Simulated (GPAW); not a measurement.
Crystal: TaS2.

```
Ta S
1.0
     3.33852    0.00000    0.00000
    -1.66926    2.89124    0.00000
     0.00000    0.00000   12.55107
Ta S
2 4
Cartesian
  0.0000 0.0000 9.4133
  0.0000 0.0000 3.1378
  0.0000 1.9275 4.6874
  1.6693 0.9637 10.9630
  1.6693 0.9637 7.8637
  0.0000 1.9275 1.5881
```

The cell is a database's computed one.

```yaml
Program: GPAW 26.7.0
Task: relaxation of cell and atoms
Functional: BLYP
Dispersion: D3
Potentials_or_basis: PAW data sets generated in the run's folder for this functional
Cutoff: 600 eV
Basis: pw
k_mesh: 6 × 6 × 2
Occupations: fermi-dirac, width 0.05 eV
Spin: no spin polarisation
```

At the start: pressure 3.0 GPa; volume 20.19 Å³/atom.

Problem. Where does the relaxation end?

Solution. Over 14 steps the energy falls by 13.7 meV/atom and the volume is 19.70 Å³/atom (-2.4 %); space group P6_3/mmc (No. 194, to 0.05 Å).

The path:
```
step  energy change (eV)  largest force (eV/Å)  pressure (GPa)  volume (Å³)
   1              0.0000                0.5402            3.05       121.15
   2             -0.0206                0.3584            2.08       121.48
   3             -0.0417                0.0131            0.06       122.23
   4             -0.0437                0.0403           -0.16       122.32
   5             -0.0545                0.1168           -1.19       122.80
   6             -0.0594                0.0733           -1.41       122.90
   7             -0.0618                0.0260           -1.18       122.73
   8             -0.0629                0.0853           -0.90       122.46
   9             -0.0650                0.1487           -0.49       121.92
  10             -0.0692                0.2041            0.05       120.86
  11             -0.0754                0.2007            0.52       119.28
  12             -0.0803                0.1115            0.50       118.19
  13             -0.0823                0.0234            0.17       118.04
  14             -0.0824                0.0009            0.02       118.19
```

Final structure:
```yaml
crystal:
  lattice:
    - [3.37239, 0.00000, 0.00000]
    - [-1.68620, 2.92058, 0.00000]
    - [0.00000, 0.00000, 11.99971]
  atoms:
    - { symbol: Ta, position: [0.00000, 0.00000, 0.75000] }
    - { symbol: Ta, position: [0.00000, 0.00000, 0.25000] }
    - { symbol: S, position: [0.33333, 0.66667, 0.38007] }
    - { symbol: S, position: [0.66667, 0.33333, 0.88007] }
    - { symbol: S, position: [0.66667, 0.33333, 0.61993] }
    - { symbol: S, position: [0.33333, 0.66667, 0.11993] }
```

Caveat: the k mesh is coarse (spacing up to 0.36 Å⁻¹), so the values aren't converged; the real-space grid changes only in steps as the cell moves.

The BLYP+D3 cell relaxation behind this (6 atoms in its input) took 9.1 min of wall time on one thread of Arm Neoverse V1. The host was shared, so the time is rough.
